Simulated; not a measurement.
Method: DFT PBE, scalar-relativistic, plane waves, PAW. All cells share a 420 eV cutoff and Γ-centred k meshes spaced at most about 0.3 Å⁻¹ (2π included). No spin polarisation.

All energies are static (0 K, no zero-point motion).

Question: Order these relaxed structures of SiO2 by energy, lowest first, with the energy over the lowest of them.
A.

Space group P4_12_12 (No. 92). a = 5.080 Å, b = 5.080 Å, c = 7.092 Å, α = 90.00°, β = 90.00°, γ = 90.00°
```json
{"atom": "Si", "site": "4a", "symmetry": "..2", "x": "0.7056", "y": "0.7056", "z": "0.5000"}
{"atom": "O", "site": "8b", "symmetry": "1", "x": "0.9055", "y": "0.7590", "z": "0.3253"}
```

B.

Space group P6_3/mmc (No. 194). a = 5.276 Å, b = 5.276 Å, c = 8.612 Å, α = 90.00°, β = 90.00°, γ = 120.00°
```
atom  site  symmetry       x       y       z
  Si    4f       3m. 0.3333  0.6667  0.0624
   O    2c      -6m2  0.3333  0.6667  0.2500
   O    6g     .2/m. 0.5000  0.0000  0.0000
```

Answer: A (0 meV/atom), B (12 meV/atom). Counting O atoms around Si (those within 1.25 times the shortest such distance or 1.15 times the sum of covalent radii): A has Si 4; B has Si 4. Origin: A, reached from a Materials Project cell; B, reached from a cell as deposited in COD. The lowest form computed isn't among them: it has space group I-42d (No. 122), 15.5 Å³/atom, is reached from a cell as deposited in COD and lies 3 meV/atom below the best shown.

Cells relaxed within their symmetry can be saddle points. Some types were kept out of the candidates beforehand, so the set may lack a known form.
